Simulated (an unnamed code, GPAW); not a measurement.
Fitting the PBEsol energy curve of Cu3Sn

```cif
data_structure
_symmetry_space_group_name_H-M 'Fm-3m'
_symmetry_Int_Tables_number 225
_cell_length_a 6.1661
_cell_length_b 6.1661
_cell_length_c 6.1661
_cell_angle_alpha 90.000
_cell_angle_beta 90.000
_cell_angle_gamma 90.000
_cell_volume 234.43
loop_
_atom_site_label
_atom_site_type_symbol
_atom_site_symmetry_multiplicity
_atom_site_Wyckoff_symbol
_atom_site_fract_x
_atom_site_fract_y
_atom_site_fract_z
_atom_site_occupancy
Sn1 Sn 4 a 0.00000 0.00000 0.00000 1
Cu1 Cu 8 c 0.25000 0.75000 0.75000 1
Cu2 Cu 4 b 0.50000 0.00000 0.00000 1
```

The cell comes from a database or a generator and needn't be the stable form of this composition.

The cell was scaled at fixed shape and fractions and run with the unnamed code, all-electron LAPW, scalar-relativistic; PBEsol, k mesh 8 × 8 × 8 on the cell of 4 atoms, fermi-dirac occupations of 0.05 eV, no spin polarisation, no spin-orbit coupling. Energies are those that the program minimises, any entropy of the smearing included. For a metal such a mesh isn't converged to the digits shown.

```csv
V (Å³/atom),energy over the lowest row (meV/atom)
13.7730,0.00
14.0661,?
14.3591,5.83
14.6521,15.07
14.9452,27.85
15.2382,43.71
15.5313,62.26
```

Problem. Fit the third-order Birch-Murnaghan form, give V0, B0 and B′, and predict the energy left open.

Solution. With y = (V0/V)^(2/3), E = E0 + (9 V0 B0/16) [(y - 1)³ B′ + (y - 1)² (6 - 4y)]. Least squares through the rows shown give V0 = 13.8818 Å³/atom, E0 = -0.35 meV, B0 = 129.4 GPa (1 eV/Å³ = 160.218 GPa) and B′ = 5.27, with a largest miss of 0.01 meV. At V = 14.0661 the form with these constants gives 0.61 meV; the run gave 0.62 meV an atom. Other set-ups at this level, from all their volumes (Å³/atom, GPa): GPAW, PAW data sets generated for this functional: V0 13.968, B0 126.8.

Wall times with 4 atoms in the input: PBEsol equation of state in the unnamed code, 96 s on 2 threads of Arm Neoverse V2. The times give a sense of scale. The hosts were shared, so the times are rough. The unnamed code was a development build.
